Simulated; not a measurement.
FeO2:

```
Fe O
1.0
     1.49585    0.86363    4.92114
    -1.49585    0.86363    4.92114
     0.00000   -1.72726    4.92114
Fe O
1 2
Direct
  0.50000 0.50000 0.50000
  0.23208 0.23208 0.23208
  0.76792 0.76792 0.76792
```

The cell comes from a database or a generator and needn't be the stable form of this composition.

Base run:

```yaml
Program: an electronic-structure code
Functional: PBE
Potentials_or_basis: built-in PAW
Cutoff: "420 eV (not typed: the program's choice for these potentials)"
k_mesh: 9 × 9 × 9
Occupations: fermi-dirac, width 0.05 eV
Spin: collinear spin, ferromagnetic start
Starting_moments: "[2.2, 0.0, 0.0] μB"
Fixed_moment: 2.2 μB
```

Its results: pressure -17.9 GPa; site moments Fe +1.93; O +0.04 μB; largest force 1.193 eV/Å.

Task: The run is repeated on the same cell with these changes: fixed moment from 2.2 μB to 1.5 μB; moments at the start from [2.2, 0.0, 0.0] to [1.5, 0.0, 0.0]. What comes out?

Result: Pressure -20.7 GPa; site moments Fe +1.33; O +0.02 μB; largest force 1.488 eV/Å.

Caveats: the total moment is fixed, so each spin has its own Fermi level; a cell with one magnetic atom can't hold antiferromagnetic order, which such compounds often take; forces of over 1 eV/Å show positions far from the minimum, so gaps and moduli don't describe the material at rest; the thresholds are loose for stress.

Of two timed runs behind this (PBE single point; inputs of 3 atoms), the shorter needed 6.7 s of wall time and the longer 7.2 s, on 2 threads of Arm Neoverse V1. Launch command: `dft run input.yaml --threads 2 --pin off --max-ram 5632MiB --backend cpu --events-out ev --progress --plain --runs-dir out`. The hosts were shared, and the program was a development build.
